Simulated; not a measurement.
# InP under pressure: fit and missing row

InP, P6_3mc, a = 4.206 Å, c = 6.905 Å. This isn't the usual stable structure of the compound. The program: PBE, PAW, 420 eV, Γ-centred 12×12×6 mesh on 4 atoms, Gaussian smearing 0.02 eV; no spin polarisation. Cell and atoms are relaxed at each pressure, and no other structure is tried; the real crystal is known to change phase within this range, so the rows at high pressure are metastable.

```tsv
V (Å³/atom)	P (GPa)
17.492	59.99
?	30.00
22.298	14.99
23.799	8.00
25.278	2.99
26.450	0.00
28.039	-3.01
```

Question: Take V0 = 26.450 Å³/atom, fit the third-order Birch–Murnaghan form to the other rows, and predict the missing volume.

Answer: With the Eulerian strain f = ½[(V0/V)^(2/3) − 1] and y = P/[3f(1 + 2f)^(5/2)], the form is the line y = B0 + 1.5 B0 (B0′ − 4) f. Rows (f, y): 0.15871, 63.2; 0.06029, 62.3; 0.03647, 61.3; 0.01534, 60.2; -0.01907, 58.0. Means f = 0.05035, y = 61.000; Σ(Δf)² = 0.01808, ΣΔfΔy = 0.4834; the slope is their ratio. y = 59.65 + 26.74 f GPa, so B0 = 59.6 GPa and B0′ = 4 + 2 × (26.74)/(3 × 59.65) = 4.30. P = 30.00 GPa is met at f = 0.10117 (y = 62.36), so V = V0 (1 + 2f)^(−3/2) = 20.062 Å³/atom. The run gave 20.138 Å³/atom, so the fit is 0.076 Å³/atom too low, 0.72 % of the span of the series, against an rms of 0.034 Å³/atom on the fitted rows. The points of y bend away from a line: a fourth-order term fitted to them gives P = 29.78 GPa at this row's volume (the line 29.35, the run 30.00). With a term in f² added B0′ becomes 4.72, so this figure hangs on the form.

Run times: 13 of the runs behind this (inputs of 4 atoms) needed 36 s to 3 min of wall time each (median 46 s), on one thread of Arm Neoverse N1 or Intel Xeon Platinum 8488C (Sapphire Rapids). Among them: PBE cell relaxation, 41 s. Launch command: `dft run input.yaml --threads 1 --pin off --max-ram 2560MiB --backend cpu --events-out ev --progress --plain --runs-dir out`. The hosts were shared, and the program was a development build.
